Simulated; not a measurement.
Li3Sb under changes of volume

One of the cells (17.522 Å³/atom); the others are scaled copies at fixed shape and fractional positions:

```
Sb Li
1.0
     0.00000    3.27246    3.27246
     3.27246    0.00000    3.27246
     3.27246    3.27246    0.00000
Sb Li
1 3
Direct
  0.00000 0.00000 0.00000
  0.25000 0.25000 0.25000
  0.75000 0.75000 0.75000
  0.50000 0.50000 0.50000
```

The cell comes from a database or a generator and needn't be the stable form of this composition.

| Property | Result |
| --- | --- |
| Program | unnamed code |
| Functional | r2SCAN |
| Potentials or basis | built-in PAW |
| Cutoff | 500 eV (not typed: the program's choice for these potentials) |
| k mesh | 7 × 7 × 7 |
| Occupations | fermi-dirac, width 0.05 eV |
| Spin | no spin polarisation |

```csv
volume (Å³/atom),energy over the lowest point (meV/atom),pressure (GPa),gap on the mesh (eV)
16.471,?,?,?
16.822,3.11,1.5,1.22
17.172,0.74,0.7,1.21
17.522,0.00,0.0,1.20
17.873,0.73,-0.6,1.19
18.223,2.79,-1.2,1.18
18.574,6.07,-1.8,1.18
```

Question: What does the run at 16.471 Å³/atom give?

Answer: Energy over the lowest point 7.27 meV/atom; pressure 2.3 GPa; gap on the mesh 1.23 eV.

Worked out: A Birch-Murnaghan fit of order 3 (a polynomial in V^(-2/3)) to the other rows has its minimum at 17.52 Å³/atom with B0 = V·E''(V) = 34 GPa and B' = 4.0. It gives 7.29 meV/atom at 16.471 Å³/atom, against the run's 7.27, and -dE/dV = 2.3 GPa, against 2.3. A straight line through the other rows of the gap, of slope -0.433 eV per unit of ln V, extrapolates to 1.23 eV, against the run's 1.23.

Energies are extrapolated to zero smearing.

Caveats: odd divisions of the mesh miss points on the zone boundary, where band edges often lie, so the gap on the mesh can be too wide; spin-orbit coupling is left out, which moves the levels of the heavy elements; the PAW data sets come from PBE, with cores solved anew for the run's functional, which leaves a small shift of forces and pressure.

A mesh can miss the band edges.

Cost: 7 timed runs behind this (r2SCAN single point; inputs of 4 atoms) took 2.4 to 4.8 s of wall time each (median 3.8 s), on 2 threads of Arm Neoverse V1. Launch command: `dft run input.yaml --threads 2 --pin off --max-ram 5632MiB --backend cpu --events-out ev --progress --plain --runs-dir out`. The hosts were shared, so the times are rough. The program was a development build.
